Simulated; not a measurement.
MgAu:

```xyz
2
Lattice="3.2590 0.0000 0.0000 0.0000 3.2590 0.0000 0.0000 0.0000 3.2590" Properties=species:S:1:pos:R:3 pbc="T T T"
Au    0.0000    0.0000    0.0000
Mg    1.6295    1.6295    1.6295
```

Base run:

* Program: an electronic-structure code
* Functional: PBEsol
* Potentials or basis: all-electron LAPW, scalar-relativistic
* Cutoff: 206 eV (chosen from the basis error)
* Basis error allowed: 0.001 eV/atom
* k mesh: 8 × 8 × 8
* Occupations: fermi-dirac, width 0.05 eV
* Spin: no spin polarisation

Its results: pressure 0.2 GPa.

**Question.** The run is repeated on the same cell with these changes: functional from PBEsol to LDA. What comes out?

**Answer.** Pressure -3.1 GPa.

LDA binds more tightly than PBEsol, so the same cell stands under less pressure.

Timing: two timed runs behind this (inputs of 2 atoms) took 11 s of wall time each, on one thread of Arm Neoverse V1. The hosts were shared, and the program was a development build.
